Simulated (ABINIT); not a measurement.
A run of ABINIT 10.8.3 (patched build) is set up as follows.

Contents of run.abi:

```
# Datasets: one volume each
ndtset 7
getwfk -1
scalecart1 3*0.9795861087
scalecart2 3*0.9864848297
scalecart3 3*0.9932883884
scalecart4 3*1.0000000000
scalecart5 3*1.0066227096
scalecart6 3*1.0131594038
scalecart7 3*1.0196128224

# Pseudopotentials
pp_dirpath "./"
pseudos "Mn.GGA_PBE-JTH.xml, O.GGA_PBE-JTH.xml"

# Structure
acell 3*1.0 Angstrom
rprim
     0.0000000000     2.2239077028     2.2239077028
     2.2239077028     0.0000000000     2.2239077028
     2.2239077028     2.2239077028     0.0000000000
ntypat 2
znucl 25 8
natom 2
typat 1 2
xred
     0.0000000000     0.0000000000     0.0000000000
     0.5000000000     0.5000000000     0.5000000000

# Plane-wave basis
ecut 26.0
pawecutdg 48.0
pawxcdev 0

# k points
kptopt 1
ngkpt 8 8 8
nshiftk 1
shiftk 0.0 0.0 0.0

# Exchange and correlation
ixc -116133

# Bands and occupations
nband 16
occopt 3
tsmear 0.05 eV

# Spin
nsppol 2
spinat
     0.0000000000     0.0000000000     4.0000000000
     0.0000000000     0.0000000000     0.0000000000

# SCF cycle
nstep 100
tolvrs 1.0e-9

# Output
iomode 3
prtwf 1
prtden 0
prteig 0
prtebands 0
```

Potentials or basis: JTH PAW PBE v2.0.

Command:

```console
$ abinit run.abi > log 2>&1
```

Task: Predict the equilibrium volume.

Result: 10.32 Å³/atom (rough: see the caveat).

Task: What does it give for the bulk modulus?

Result: 137 GPa (rough).

Energy against volume, from the lowest point:
```csv
volume (Å³/atom),energy (meV/atom)
10.339,0.00
10.559,1.93
10.779,8.03
10.999,16.87
11.219,27.87
11.439,41.09
11.659,56.79
```

Caveat: pressures at fixed basis lie under the slope of the energies; the minimum lies near or beyond the end of the volumes run; the PAW data sets were made with another functional, which shifts forces and pressure a little.

Run time: the PBEsol equation of state behind this (2 atoms in its input) took 4.4 min of wall time on one thread of Arm Neoverse V2. The host was shared with other jobs.
